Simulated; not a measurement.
## Si3Mo5: Coordination and ⁹⁵Mo quadrupole coupling

Cell: a COD entry.

Space group I4/mcm (No. 140); a = 9.6200, c = 4.9000 Å.

```csv
site,Wyckoff,site symmetry,x,y,z
Si1,4a,422,0.0000,0.0000,0.2500
Si3,8h,m.2m,0.6700,0.1700,0.5000
Mo7,4b,-42m,0.5000,0.0000,0.7500
Mo9,16k,m..,0.0740,0.2230,0.0000
```

One atom of each set is listed; the run and its k-mesh use a cell of 16 atoms with edges of 7.23, 7.23, 7.23 Å.

Computed with an electronic-structure code: DFT, PBE, plane waves and PAW, scalar-relativistic, 420 eV cutoff, Γ-centred 8×8×8 k-points, Fermi–Dirac smearing 0.02 eV.

Q(⁹⁵Mo) = -22.00 mb.

(1) Order the Mo environments from the weakest to the strongest quadrupole coupling.
A. Mo7: 10 Mo at 2.45–3.02 Å, 4 Si at 2.62 Å
B. Mo9: 6 Si at 2.51–2.81 Å, 9 Mo at 2.76–3.20 Å

## Answers

(1) A (1.02 MHz, η = 0.00), B (2.46 MHz, η = 0.72).

An axis of threefold or higher order runs through Mo7, so V_zz lies along it and η is zero.

The largest force is 0.4 eV/Å, so the atoms aren't at the calculated equilibrium and relaxing them would move these values. With no gap above 0.1 eV, as in a metal, the gradients can converge slowly in k. Without spin–orbit coupling (the program notes it for Mo) the gradients can shift by some per cent, and by up to a factor of two, as the program warns.

Time and hardware: the run behind this (16 atoms in its input) took 19 s (wall time) on 4 threads of Intel Xeon Platinum 8375C (Ice Lake), with a peak memory of 1.4 GiB. Command: `dft run input.yaml --threads 4 --pin off --max-ram 8192MiB --backend cpu --events-out ev --progress --plain --runs-dir out`. The host was shared, and the program was a development build.
